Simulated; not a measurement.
A plane-wave DFT run (scalar-relativistic PAW potentials unless the input names others): input and command.

```yaml
crystal:
  lattice:
    - [4.6733085503, 0.0, 0.0]
    - [0.0, 4.6733085503, 0.0]
    - [0.0, 0.0, 4.6733085503]
  atoms:
    - { symbol: Ca, position: [0.5, 0.5, 0.0] }
    - { symbol: Ca, position: [0.0, 0.5, 0.5] }
    - { symbol: Ca, position: [0.5, 0.0, 0.5] }
    - { symbol: Ge, position: [0.0, 0.0, 0.0] }
    - { symbol: O, position: [0.5, 0.5, 0.5] }
basis:
  ecutwfc: 420
kpoints:
  mp_grid: { grid: [8, 8, 8] }
hamiltonian:
  xc: pbe
  dispersion: d3bj
  hubbard: { sites: [{ species: Ge, l: f, u_eff: 4.0 }] }
scf:
  occupations: { method: gaussian, width: 0.1 }
  max_iter: 50
output:
  forces: true
  eigenvalues: true
  stress: true
```

```bash
dft run input.yaml --threads 1 --pin off --max-ram 2560MiB --backend cpu --events-out ev --progress --plain --runs-dir out
```

Will this input run?

The program refuses it, because of a U on a shell that isn't there (hamiltonian.hubbard: not typed → {"sites": [{"species": "Ge", "l": "f", "u_eff": 4.0}]}). Without that key it is accepted.

Abridged log:
```
Error: inconsistent input (hamiltonian.hubbard.sites[].l, hamiltonian.hubbard.sites[].shell): the file of Ge doesn't list 4f, and it can't be added: PBE doesn't bind the shell 4f of the free atom, whose level lies at +1.07 eV. Type an atom or ion with it (hamiltonian.pseudopotentials.projection_atoms), take another file or name another shell
```

Cost: 1 run of about 0.0072 core-minutes, on Intel Xeon Processor @ 2.50GHz (Skylake/Cascade Lake) (shared hosts).